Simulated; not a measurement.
A plane-wave DFT run (scalar-relativistic PAW potentials unless the input names others): input and command.

```yaml
crystal:
  lattice:
    - [4.4398565663, 0.0191241885, -0.2047514973]
    - [-0.0191241885, -4.5080441796, -0.1123816746]
    - [0.2047514973, -0.1123816746, -4.5010002746]
  atoms:
    - { symbol: Ga, position: [-0.0024730636, 0.5620411241, 0.445209368] }
    - { symbol: Ga, position: [0.5463016406, -0.0257104903, 0.5649738321] }
    - { symbol: Ga, position: [0.4118874625, 0.5377423259, 0.0383447974] }
    - { symbol: Ga, position: [0.0009935085, -1.6568e-05, 0.0395389651] }
    - { symbol: "N", position: [0.7542095879, 0.8059213233, 0.626562229] }
    - { symbol: "N", position: [0.3481103975, 0.1460130175, 0.7108496792] }
    - { symbol: "N", position: [0.1709161265, 0.7563888251, 0.3630936166] }
    - { symbol: "N", position: [0.7700543401, 0.2176204423, 0.2114275124] }
basis:
  ecutwfc: 420
  precision: f64
kpoints:
  mp_grid: { grid: [6, 6, 6] }
hamiltonian:
  xc: lda
scf:
  occupations: { method: gaussian, width: 0.05 }
  eigensolver: { kind: davidson }
output:
  forces: true
  eigenvalues: true
  stress: true
```

```bash
dft run input.yaml --threads 2 --pin off --max-ram 5120MiB --backend cpu --events-out ev --progress --plain --runs-dir out
```

Abridged log:
```
Pseudopotentials: kind: paw
Pseudopotential: Ga, paw, valence charge 13, recommended cutoff 420 eV (normal)
Pseudopotential: N, paw, valence charge 5, recommended cutoff 420 eV (normal)
Functional definition: SPW92
Crystal: 8 atoms, lattice volume = 89.840 Å³
Basis set: ecut = 420 eV, 1781 PW (Γ)
Bands: 44, of which v1, the nominal top of the filled ones, is band 36 counted from 1 (35 counted from 0)
Symmetry: 1 space group operations
Space group: P1 (ITA 1), of the structure as read, at distance tolerance 4.5e-5 Å
k-points: 112 of 216 (time reversal used)
Initial density: superposition of atomic densities (neutral atoms: chi_scale 0, normalization atom), corrected by the library's trained network
Initial wavefunctions: pseudopotential atomic-orbital guess
Functional: x = slater, c = lda
SCF iter   1: F=—  HF=-16286.399133 eV  |F-HF|=—  |Δ(HF+E_count)|=         —  Δρ=2.18e-2  dr2=3.96e-1  ethr=1.77e-3  ⟨swp⟩=11.5  Hψ=23022  notcnv=1
SCF iter   2: F=—  HF=-16286.337662 eV  |F-HF|=—  |Δ(HF+E_count)|=   6.15e-2  Δρ=1.12e-2  dr2=9.50e-2  ethr=5.51e-4  ⟨swp⟩=3.7  Hψ=10208  notcnv=0  defer=71
SCF iter   3: F=—  HF=-16286.330201 eV  |F-HF|=—  |Δ(HF+E_count)|=   7.46e-3  Δρ=2.95e-3  dr2=5.35e-3  ethr=7.48e-6  ⟨swp⟩=2.1  Hψ=22806  notcnv=0  defer=6
SCF iter   4: F=—  HF=-16286.325232 eV  |F-HF|=—  |Δ(HF+E_count)|=   4.97e-3  Δρ=1.65e-3  dr2=1.61e-3  ethr=7.43e-6  ⟨swp⟩=4.0  Hψ=14032  notcnv=0
automatic band count: iteration 4 solves 41 bands in place of 44: the levels show a gap, and the empty bands left out lie too high to hold charge; the band table lists the bands solved (type scf.n_extra_bands for more)
SCF iter   5: F=—  HF=-16286.324753 eV  |F-HF|=—  |Δ(HF+E_count)|=   4.79e-4  Δρ=4.78e-4  dr2=1.37e-4  ethr=2.24e-6  ⟨swp⟩=3.9  Hψ=11478  notcnv=0
SCF iter   6: F=—  HF=-16286.324733 eV  |F-HF|=—  |Δ(HF+E_count)|=   1.99e-5  Δρ=2.36e-4  dr2=3.11e-5  ethr=1.91e-7  ⟨swp⟩=3.0  Hψ=12046  notcnv=0
SCF iter   7: F=—  HF=-16286.324735 eV  |F-HF|=—  |Δ(HF+E_count)|=   1.90e-6  Δρ=9.88e-5  dr2=7.76e-6  ethr=4.32e-8  ⟨swp⟩=4.0  Hψ=12491  notcnv=0
SCF iter   8: F=—  HF=-16286.324731 eV  |F-HF|=—  |Δ(HF+E_count)|=   4.15e-6  Δρ=2.15e-5  dr2=3.62e-7  ethr=1.08e-8  ⟨swp⟩=4.0  Hψ=12854  notcnv=0
SCF iter   9: F=—  HF=-16286.324731 eV  |F-HF|=—  |Δ(HF+E_count)|=   6.16e-8  Δρ=8.60e-6  dr2=4.55e-8  ethr=5.03e-10  ⟨swp⟩=4.0  Hψ=13153  notcnv=0
SCF iter  10: F=-16286.324731 eV  HF=-16286.324731 eV  |F-HF|=8.79e-9  |Δ(HF+E_count)|=   3.27e-8  Δρ=4.15e-6  dr2=1.23e-8  ethr=6.32e-11  ⟨swp⟩=4.0  Hψ=13964  notcnv=0
SCF 1 converged in 10 iterations: F = -16286.324731 eV  dr2 = 1.23e-8
  Residual-converged pass: ⟨swp⟩=2.0  Hψ=7918  notcnv=0  max |occ|·‖R‖ = 5.1e-6 eV (tolerance 6.7e-6 eV) dr2=1.24e-8  dr2_onsite=7.43e-9  max |Δocc| = 3.9e-13
SCF converged after 10 iterations
Free energy (F): -16286.324731 eV
Harris-Foulkes:  -16286.324731 eV  (|F-HF|=8.79e-9)
Internal energy: -16286.324709 eV  (E = F + TS)
E sigma→0 (E₀):  -16286.324720 eV
Entropy (-TS):   -0.000021 eV (-0.003 meV/atom)
Fermi energy:    10.466079 eV
--- Forces (eV/Å), atoms counted from 1 ---
  atom   1  Ga   -47.11078970    58.51919211   -20.33848790
  atom   2  Ga   -18.91510256   -14.25375394    31.33779251
  atom   3  Ga     3.25881862     2.45137021     1.78052674
  atom   4  Ga     5.75599806     2.81756647     6.22104892
  atom   5  N     40.56797077    36.23145643   -18.85615027
  atom   6  N    -28.45518822   -25.72204736   -21.27248960
  atom   7  N     50.10792335   -52.39665499    24.52720369
  atom   8  N     -5.20965372    -7.64711866    -3.39935968
--- Stress (GPa, compression-positive) ---
      198.731251      36.637947      50.853337
       36.637948     176.380212     -22.076500
       50.853330     -22.076501      47.150653
  P = ⅓ Tr σ = 140.7540 GPa (1407.540 kbar)
```

Apart from outputs and empty bands, the input differs from a reference run on usual settings in scf.eigensolver.kind: not typed → "davidson"; basis.precision: not typed → "f64". The reference, at the same geometry (not necessarily relaxed), gave pressure 140.75 GPa, largest force 77.830 eV/Å, gap on the mesh 0.17 eV. This run converged in 10 SCF iterations (reference: 9) with an energy at zero smearing within 0.01 meV/atom of the reference's, pressure 140.75 GPa, largest force 77.830 eV/Å, gap on the mesh 0.17 eV.

The run took 13 s on 2 threads of AMD EPYC 9R45 96-Core Processor (Zen 5), with other jobs on the host, peak memory 0.52 GiB.